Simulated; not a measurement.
**NbRu (Pm-3m), a vibration from a frozen displacement**

Level of theory: DFT r2SCAN, scalar-relativistic, plane waves, PAW. Cutoff 500 eV, Γ-centred 16×16×16 k-points, Gaussian smearing of 0.15 eV. No spin polarisation. Energies are free energies at this smearing, counted from the undisturbed cell; pressure is positive in compression.

Reference structure (as given, not relaxed at this level; it stands at -5.5 GPa, and it needn't be the usual structure):

```
Nb Ru
1.0
     3.18400    0.00000    0.00000
     0.00000    3.18400    0.00000
     0.00000    0.00000    3.18400
Nb Ru
1 1
Direct
  0.00000 0.00000 0.00000
  0.50000 0.50000 0.50000
```

Every Ru atom is moved by x along the Cartesian unit vector (-0.577, -0.577, -0.577); the cell and all other atoms stay fixed. The cell's volume is 32.28 Å³; the moved atoms weigh 101.070 u together and the others 92.906 u. Some rows repeat others by symmetry and weren't run.

```
  x (Å)  ΔE (meV/cell) total force on the moved atoms along the move (eV/Å) pressure (GPa)
-0.3000         156.83                                                1.3952          0.5158
-0.2625         110.37                                                1.0896         -0.9914
-0.2250          74.57                                                0.8265         -2.2484
-0.1500          28.47                                                0.4315         -4.0941
-0.0750           6.37                                                0.1770         -5.1531
 0.0000           0.00                                                0.0000         -5.4949
 0.0750           6.37                                               -0.1770         -5.1531
 0.1500          28.47                                               -0.4315         -4.0941
 0.2250          74.57                                               -0.8265         -2.2484
 0.2625         110.37                                               -1.0896         -0.9914
 0.3000         156.83                                               -1.3952          0.5158
```

Question: What frequency belongs to this motion?

Answer: The force constant is k = −dF/dx = 2.360 eV/Å², from the parabola through x = -0.0750, 0 and 0.0750. In every cell the moved atoms swing against the rest, so the mass is μ = m₁m₂/(m₁ + m₂) = 48.408 u, and ν̃ = 521.5 cm⁻¹ × √(|k|/μ) = 115 cm⁻¹, at this cell's pressure of -5.5 GPa. Steps this long are already anharmonic: the energies of the same points give k = 2.264 eV/Å², so the harmonic k is uncertain by that gap or more. To first order in x, and within 1 %, the force on every atom lies along the move and, within each of the two groups, in proportion to the atom's mass, so this is itself a mode at the zone centre of this cell.

Question: How far does the harmonic law reach?

Answer: At x = -0.300 Å, kx²/2 = 106.21 meV against the computed 156.83 meV (+47.7 %): the well stiffens in this direction at large amplitude.

Question: The pressure changes with x². What does that say about the frequency under compression?

Answer: With E = k(V)x²/2, k ∝ V^(−2γ) and x scaling with the cell as V^(1/3), P − P0 = −∂E/∂V = (2γ − 2/3) ΔE/V. At x = 0.1500 Å, V(P − P0) = 32.28 × 1.40079 / 160.2 eV = 282.22 meV and ΔE = 28.47 meV, so γ = 1/3 + V(P − P0)/(2ΔE) = 5.29. This is the Grüneisen parameter of the motion under uniform scaling of the cell: shrinking the cell evenly by 1 % in volume raises the frequency by about 5.29 %. Values this far from the 1 to 3 of most solids mark a soft motion whose force constant is small beside what it shares with volume.

In a metal these slopes depend on the k mesh and the smearing.

Timing: 6 of the runs behind this (r2SCAN single point; inputs of 2 atoms) needed 14 to 79 s of wall time each (median 54 s), on one thread of Arm Neoverse V1. Launch command: `dft run input.yaml --threads 1 --pin off --max-ram 2560MiB --backend cpu --events-out ev --progress --plain --runs-dir out`. The hosts were shared, so the times are rough. The program was a development build.
